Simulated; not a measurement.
Bulk crystal (Ga2O3) after relaxation:

```yaml
crystal:
  lattice:
    - [2.49230, 1.43893, 4.48067]
    - [-2.49230, 1.43893, 4.48067]
    - [0.00000, -2.87786, 4.48067]
  atoms:
    - { symbol: Ga, position: [0.35540, 0.35540, 0.35540] }
    - { symbol: Ga, position: [0.14460, 0.14460, 0.14460] }
    - { symbol: Ga, position: [0.64460, 0.64460, 0.64460] }
    - { symbol: Ga, position: [0.85540, 0.85540, 0.85540] }
    - { symbol: O, position: [0.55363, 0.94637, 0.25000] }
    - { symbol: O, position: [0.25000, 0.55363, 0.94637] }
    - { symbol: O, position: [0.94637, 0.25000, 0.55363] }
    - { symbol: O, position: [0.44637, 0.05363, 0.75000] }
    - { symbol: O, position: [0.75000, 0.44637, 0.05363] }
    - { symbol: O, position: [0.05363, 0.75000, 0.44637] }
```

Miller indices refer to the conventional cell of R-3c (No. 167), a = 4.985 Å, b = 4.985 Å, c = 13.442 Å, α = 90.00°, β = 90.00°, γ = 120.00°. The bulk's gap is 3.55 eV.

The (101) slab of 30 planes, 11.9 Å thick with 15 Å of vacuum as cut; outer planes Ga (top) and O (bottom).

Level of theory: DFT r2SCAN, scalar-relativistic, plane waves, PAW. Plane waves to 500 eV, a k mesh through Γ of 6×6×1 on the computed 30-atom cell and Gaussian smearing (0.05 eV); no spin polarisation. The cell repeats along c with a dipole correction in the vacuum.

This cut of an insulator is polar or leaves open shells, so the slab is metallic here; real surfaces compensate by reconstruction or adsorbates. The slab's middle planes relax by over 3 % too, so it holds no bulk-like region. On relaxing, some neighbouring planes pass each other, so their spacing turns negative.

Results for the relaxed slab:

```
Surface energy (mean of both faces)   : 2.58 J/m²
Gap of the slab on the mesh           : none (metal or semimetal)
Work function                         : 4.13 eV (top), 7.92 eV (bottom)
Dipole of the slab along +c, per cell : 0.49 e·Å
```

Relaxation lowers the energy by 0.873 J/m² a face; the largest move is 0.430 Å.

| plane (bottom to top) | atoms | spacing to next, bulk (Å) | relaxed (Å) | change (%) |
| --- | --- | --- | --- | --- |
| 1 | O | 0.433 | 0.796 | +83.8 |
| 2 | Ga | 0.374 | 0.143 | -61.8 |
| 3 | O | 0.441 | 0.483 | +9.7 |
| 4 | O | 0.374 | 0.077 | -79.3 |
| 5 | Ga | 0.433 | 0.781 | +80.4 |
| 6 | O | 0.433 | 0.135 | -68.8 |
| 7 | Ga | 0.374 | 0.552 | +47.6 |
| 8 | O | 0.441 | 0.613 | +39.2 |
| 9 | O | 0.374 | 0.234 | -37.5 |
| 10 | Ga | 0.433 | 0.432 | -0.4 |
| 11 | O | 0.433 | 0.304 | -29.7 |
| 12 | Ga | 0.374 | 0.579 | +55.0 |
| 13 | O | 0.441 | 0.503 | +14.1 |
| 14 | O | 0.374 | 0.115 | -69.3 |
| 15 | Ga | 0.433 | 0.561 | +29.6 |
| 16 | O | 0.433 | 0.443 | +2.4 |
| 17 | Ga | 0.374 | 0.415 | +11.1 |
| 18 | O | 0.441 | 0.538 | +22.1 |
| 19 | O | 0.374 | 0.084 | -77.5 |
| 20 | Ga | 0.433 | 0.715 | +65.1 |
| 21 | O | 0.433 | 0.216 | -50.1 |
| 22 | Ga | 0.374 | 0.454 | +21.3 |
| 23 | O | 0.441 | 0.730 | +65.6 |
| 24 | O | 0.374 | 0.271 | -27.6 |
| 25 | Ga | 0.433 | 0.282 | -34.9 |
| 26 | O | 0.433 | 0.225 | -48.0 |
| 27 | Ga | 0.374 | 0.712 | +90.6 |
| 28 | O | 0.441 | 0.436 | -1.2 |
| 29 | O | 0.374 | -0.073 | -119.5 |
| 30 | Ga |  |  |  |

Spin polarisation was left out, and a magnetic state may lie lower.

The reference crystal is a form of Ga2O3, which isn't its usual structure.

Wall time of the runs, where recorded: r2SCAN cell relaxation (10 atoms), 48 s on 2 threads; r2SCAN single point (2 runs, 10 to 30 atoms), 15 s to 2 min each on 4 threads; r2SCAN relaxation (30 atoms), 22 min on 4 threads. They ran on various AMD EPYC and Intel Xeon processors. Launch command of the longest: `dft run input.yaml --threads 4 --pin off --max-ram 10240MiB --backend cpu --events-out ev --progress --plain --runs-dir out`. The times give a sense of scale, and aren't a controlled comparison. The hosts were shared, and the program was a development build.
